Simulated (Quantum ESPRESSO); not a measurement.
CSO:

```
S O C
1.0
     2.60072   -3.62786    0.00000
     2.60072    3.62786    0.00000
    -0.93099    0.00000    4.14162
S O C
1 1 1
Direct
  0.31168 0.31168 0.99850
  0.78374 0.78374 0.43643
  0.58039 0.58039 0.24835
```

The cell comes from a database or a generator and needn't be the stable form of this composition.

* Program: Quantum ESPRESSO 7.5
* Task: single point
* Functional: PBEsol
* Potentials or basis: GBRV 1.5 PBEsol
* Cutoff: 612 eV
* Density cutoff: 4898 eV
* k mesh: 7 × 7 × 7
* Occupations: fermi-dirac, width 0.05 eV
* Spin: no spin polarisation

On this cell: pressure -0.5 GPa; largest force 0.669 eV/Å; band gap on the k mesh 4.91 eV, indirect (least direct gap 4.98 eV).

The same run follows on a disturbed copy (atoms moved at random, drawn with an rms of 0.05 Å):

```
CELL_PARAMETERS angstrom
2.60072 -3.62786 0.00000
2.60072 3.62786 0.00000
-0.93099 0.00000 4.14162
ATOMIC_POSITIONS crystal
S 0.31278 0.30997 0.98985
O 0.78950 0.78053 0.42824
C 0.58796 0.58419 0.26427
```

Question: What changes?

Answer: The energy moves by +96.7 meV/atom; pressure 2.2 GPa; largest force 8.907 eV/Å; band gap on the k mesh 4.55 eV, indirect (least direct gap 4.62 eV).

Forces in eV/Å, atoms in the order of the input:
```
S    1.580  0.027  1.865
O    4.904 -0.061  4.241
C   -6.485  0.034 -6.106
```

Stress tensor (GPa, compression positive):
```
 5.25 -0.18  3.20
-0.18 -0.23 -0.15
 3.20 -0.15  1.50
```

Caveats: an odd mesh through Γ misses points on the zone boundary, where band edges often lie.

Run times: of two timed runs behind this (PBEsol single point; inputs of 3 atoms), the shorter needed 31 s of wall time and the longer 59 s, on 2 MPI ranks of Arm Neoverse V1 or Intel Xeon 6975P-C (Granite Rapids). Launch command of the longer: `OMP_NUM_THREADS=1 mpirun -n 2 pw.x -nk 2 -in pw.in > pw.out`. The hosts were shared with other jobs.
